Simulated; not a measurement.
Crystal: YSn3.

```
Sn Y
1.0
     4.70033    0.00000    0.00000
     0.00000    4.70033    0.00000
     0.00000    0.00000    4.70033
Sn Y
3 1
Cartesian
  0.0000 2.3502 2.3502
  2.3502 0.0000 2.3502
  2.3502 2.3502 0.0000
  0.0000 0.0000 0.0000
```

The cell is a database's computed one.

- Program: an electronic-structure code
- Task: single point
- Functional: PBEsol
- Potentials or basis: built-in PAW
- Cutoff: 420 eV (not typed: the program's choice for these potentials)
- k mesh: 6 × 6 × 6
- Occupations: fermi-dirac, width 0.05 eV
- Spin: no spin polarisation

On this cell: pressure -1.9 GPa; largest force zero by symmetry; band gap on the k mesh none (metal or under the smearing width).

The same run follows on a disturbed copy (atoms moved at random, drawn with an rms of 0.05 Å):

```
Sn Y
1.0
     4.70033    0.00000    0.00000
     0.00000    4.70033    0.00000
     0.00000    0.00000    4.70033
Sn Y
3 1
Direct
  0.99190 0.50027 0.48791
  0.49166 0.00481 0.49578
  0.49912 0.49915 0.99486
  0.99809 0.01381 0.00706
```

Question: What changes?

Answer: The energy (extrapolated to zero smearing) moves by +6.0 meV/atom; pressure -1.8 GPa; largest force 0.402 eV/Å; band gap on the k mesh none (metal or under the smearing width).

Forces on the atoms (eV/Å):
```
Sn   0.029  0.177  0.252
Sn   0.071 -0.093  0.113
Sn  -0.060  0.192 -0.075
Y   -0.040 -0.276 -0.290
```

Stress tensor (GPa, compression positive):
```
-1.84 -0.01  0.05
-0.01 -1.79  0.09
 0.05  0.09 -1.79
```

Caveats: the PAW data sets come from PBE, with cores solved anew for the run's functional, which leaves a small shift of forces and pressure.

Run times: of two timed runs behind this (PBEsol single point; inputs of 4 atoms), the shorter took 2.5 s of wall time and the longer 17 s, on one thread of Intel Xeon at 2.3 GHz. Launch command: `dft run input.yaml --threads 1 --pin off --max-ram 3584MiB --backend cpu --events-out ev --progress --plain --runs-dir out`. The hosts were shared, and the program was a development build.
